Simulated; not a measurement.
Input and command of a calculation (plane waves; scalar-relativistic PAW potentials unless the input names others):

```yaml
crystal:
  lattice:
    - [0.0, 0.0, 5.2932331742]
    - [6.5587815588, -1.0e-10, 0.0]
    - [-3.2793907794, 5.6800714478, 0.0]
  atoms:
    - { symbol: Zn, position: [0.5006044116, 0.3333333333, 0.1666666667] }
    - { symbol: Zn, position: [0.5006044116, 0.3333333333, 0.6666666667] }
    - { symbol: Zn, position: [0.5006044116, 0.8333333333, 0.1666666667] }
    - { symbol: Zn, position: [0.5006044116, 0.8333333333, 0.6666666667] }
    - { symbol: Zn, position: [0.0006044116, 0.1666666667, 0.3333333333] }
    - { symbol: Zn, position: [0.0006044116, 0.1666666667, 0.8333333333] }
    - { symbol: Zn, position: [0.0006044116, 0.6666666667, 0.3333333333] }
    - { symbol: Zn, position: [0.0006044116, 0.6666666667, 0.8333333333] }
    - { symbol: O, position: [0.8797055884, 0.3333333333, 0.6666666667] }
    - { symbol: O, position: [0.8797055884, 0.8333333333, 0.1666666667] }
    - { symbol: O, position: [0.8797055884, 0.8333333333, 0.6666666667] }
    - { symbol: O, position: [0.3797055884, 0.1666666667, 0.3333333333] }
    - { symbol: O, position: [0.3797055884, 0.1666666667, 0.8333333333] }
    - { symbol: O, position: [0.3797055884, 0.6666666667, 0.3333333333] }
    - { symbol: O, position: [0.3797055884, 0.6666666667, 0.8333333333] }
  host:
    lattice:
      - [3.2793907794, 0.0, 0.0]
      - [-1.6396953897, 2.8400357239, 0.0]
      - [0.0, 0.0, 5.2932331742]
    atoms:
      - { symbol: Zn, position: [0.6666666667, 0.3333333333, 0.5006044116] }
      - { symbol: Zn, position: [0.3333333333, 0.6666666667, 0.0006044116] }
      - { symbol: O, position: [0.6666666667, 0.3333333333, 0.8797055884] }
      - { symbol: O, position: [0.3333333333, 0.6666666667, 0.3797055884] }
basis:
  ecutwfc: 420
  xc_grid: 2
kpoints:
  mp_grid: { grid: [4, 4, 4], shift: [0.0, 0.0, 0.0] }
hamiltonian:
  xc: pbe
scf:
  occupations: { method: gaussian, width: 0.01 }
  max_iter: 60
output:
  forces: true
  eigenvalues: true
relax:
  adjacent_minimum: "off"
  f_tol: 0.025
  max_steps: 2
```

```bash
dft run input.yaml --threads 4 --pin off --max-ram 10240MiB --backend cpu --events-out ev --progress --plain --runs-dir out
```

Abridged log:
```
Basis set: ecut = 420 eV, 3809 PW (Γ), exchange–correlation on 72×90×90 points (8 copies of the dense FFT grid, shifted against one another)
Bands: 84, of which v1, the nominal top of the filled ones, is band 69 counted from 1 (68 counted from 0)
Symmetry: 6 space group operations
k-points: 13 of 64 (time reversal used)
SCF iter   1: F=—  HF=-30525.779427 eV  |F-HF|=—  |Δ(HF+E_count)|=         —  Δρ=2.63e-3  dr2=1.54e-2  ethr=1.77e-3  ⟨swp⟩=6.0  Hψ=3926  notcnv=0  defer=7
SCF iter   2: F=—  HF=-30525.783054 eV  |F-HF|=—  |Δ(HF+E_count)|=   3.63e-3  Δρ=1.37e-3  dr2=4.32e-3  ethr=1.11e-5  ⟨swp⟩=2.4  Hψ=2352  notcnv=0  defer=120
SCF iter   3: F=—  HF=-30525.782552 eV  |F-HF|=—  |Δ(HF+E_count)|=   5.02e-4  Δρ=5.97e-4  dr2=1.59e-3  ethr=3.13e-6  ⟨swp⟩=2.7  Hψ=1901  notcnv=0  defer=120
SCF iter   4: F=—  HF=-30525.782220 eV  |F-HF|=—  |Δ(HF+E_count)|=   3.32e-4  Δρ=2.81e-4  dr2=1.29e-4  ethr=1.15e-6  ⟨swp⟩=2.0  Hψ=1799  notcnv=0  defer=120
SCF iter   5: F=—  HF=-30525.782208 eV  |F-HF|=—  |Δ(HF+E_count)|=   1.23e-5  Δρ=1.34e-4  dr2=2.97e-5  ethr=9.32e-8  ⟨swp⟩=2.0  Hψ=1778  notcnv=0  defer=120
SCF iter   6: F=-30525.782205 eV  HF=-30525.782206 eV  |F-HF|=1.98e-7  |Δ(HF+E_count)|=   2.53e-6  Δρ=4.29e-5  dr2=3.82e-6  ethr=1.13e-8  ⟨swp⟩=10.1  Hψ=5816  notcnv=0
SCF 1 converged in 6 iterations: F = -30525.782205 eV  dr2 = 3.82e-6
relax step   1: F+E_penalty+E_count = -30525.78220540 eV  Δ(F+E_penalty+E_count) = +0.000e0 eV  max|allowed force component| = 6.986e-1 eV/Å  Δτ_max = 0.0000 Å  (6 SCF iters, dr2 threshold 1.56e-5 eV, accepted)
Initial density: handed on by an earlier stage of this run
Initial wavefunctions: those handed on with the density
SCF iter   1: F=—  HF=-30525.989370 eV  |F-HF|=—  |Δ(HF+E_count)|=         —  Δρ=9.58e-3  dr2=1.04e-1  ethr=7.11e-5  ⟨swp⟩=1.3  Hψ=3410  notcnv=0  defer=122
SCF iter   2: F=—  HF=-30525.954654 eV  |F-HF|=—  |Δ(HF+E_count)|=   3.47e-2  Δρ=4.63e-3  dr2=2.34e-2  ethr=7.11e-5  ⟨swp⟩=2.3  Hψ=1636  notcnv=0  defer=122
SCF iter   3: F=—  HF=-30525.946297 eV  |F-HF|=—  |Δ(HF+E_count)|=   8.36e-3  Δρ=1.09e-3  dr2=1.78e-3  ethr=1.69e-5  ⟨swp⟩=2.8  Hψ=1884  notcnv=0  defer=122
SCF iter   4: F=—  HF=-30525.945951 eV  |F-HF|=—  |Δ(HF+E_count)|=   3.46e-4  Δρ=2.97e-4  dr2=1.21e-4  ethr=1.29e-6  ⟨swp⟩=2.0  Hψ=1909  notcnv=0  defer=122
SCF iter   5: F=—  HF=-30525.946092 eV  |F-HF|=—  |Δ(HF+E_count)|=   1.41e-4  Δρ=2.35e-4  dr2=8.92e-5  ethr=8.77e-8  ⟨swp⟩=2.0  Hψ=1826  notcnv=0  defer=122
SCF iter   6: F=—  HF=-30525.946063 eV  |F-HF|=—  |Δ(HF+E_count)|=   2.92e-5  Δρ=5.61e-5  dr2=9.77e-6  ethr=6.46e-8  ⟨swp⟩=2.1  Hψ=1788  notcnv=0  defer=122
SCF iter   7: F=—  HF=-30525.946067 eV  |F-HF|=—  |Δ(HF+E_count)|=   4.36e-6  Δρ=5.29e-5  dr2=4.73e-6  ethr=7.08e-9  ⟨swp⟩=2.0  Hψ=1844  notcnv=0  defer=122
SCF iter   8: F=—  HF=-30525.946067 eV  |F-HF|=—  |Δ(HF+E_count)|=   5.90e-7  Δρ=9.64e-6  dr2=2.42e-7  ethr=3.43e-9  ⟨swp⟩=2.0  Hψ=1824  notcnv=0  defer=122
SCF iter   9: F=-30525.946067 eV  HF=-30525.946067 eV  |F-HF|=4.10e-9  |Δ(HF+E_count)|=   9.50e-8  Δρ=4.05e-6  dr2=4.13e-8  ethr=7.25e-11  ⟨swp⟩=10.2  Hψ=5145  notcnv=0
SCF 2 converged in 9 iterations: F = -30525.946067 eV  dr2 = 4.13e-8
relax step   2: F+E_penalty+E_count = -30525.94606687 eV  Δ(F+E_penalty+E_count) = -1.639e-1 eV  max|allowed force component| = 4.237e-1 eV/Å  Δτ_max = 0.0748 Å  (9 SCF iters, accepted)
Step failed. What follows is not a result of the run: it is the report of the last solve that finished, which converged after 9 SCF iterations.
Free energy (F): -30525.946067 eV
Harris-Foulkes:  -30525.946067 eV  (|F-HF|=4.10e-9)
Internal energy: -30525.946067 eV  (E = F + TS)
E sigma→0 (E₀):  -30525.946067 eV
Fermi energy:    7.785373 eV
--- Forces (eV/Å), atoms counted from 1 ---
  atom   1  Zn     0.00000000     0.00000000     0.42371893
  atom   2  Zn     0.02926448     0.01689586    -0.03317950
  atom   3  Zn     0.00000000    -0.03379171    -0.03317950
  atom   4  Zn    -0.02926448     0.01689586    -0.03317950
  atom   5  Zn     0.30820075    -0.17793979    -0.09862801
  atom   6  Zn     0.00000000     0.35587957    -0.09862801
  atom   7  Zn    -0.30820075    -0.17793979    -0.09862801
  atom   8  Zn     0.00000000     0.00000000     0.02541917
  atom   9  O     -0.01263396    -0.00729422    -0.00865201
  atom  10  O      0.00000000     0.01458844    -0.00865201
  atom  11  O      0.01263396    -0.00729422    -0.00865201
  atom  12  O      0.00760115    -0.00438852    -0.01715494
  atom  13  O      0.00000000     0.00877705    -0.01715494
  atom  14  O     -0.00760115    -0.00438852    -0.01715494
  atom  15  O      0.00000000     0.00000000     0.02371731
End of that report.
this run last wrote the structure of step 2 to <dir>
```

Question: Find the fault.

Answer: The fault is too few relaxation steps (relax.max_steps: 45 → 2, the first being the value of the sound run). Setting it back cures it. The log, from which this was withheld above, says: «Error: geometry relaxation did not converge after 2 steps: max|allowed force component| = 4.24e-1 eV/Å (threshold 2.5e-2). Raise `relax.max_steps` over both its present limit and 2, loosen `relax.f_tol`, or start from a geometry closer to equilibrium. Where this run's directory can be resumed (`checkpoint.write`), a resume goes on for up to `relax.max_steps` more» The run stopped without converging. A reference run from the same start on usual settings converged, and the end of its own relaxation has largest force 0.008 eV/Å, gap on the mesh 1.48 eV.

Time: 11 s on 4 threads of Oxide Virtual Turin-like Processor (Zen 5), on a shared host, peak memory 0.72 GiB.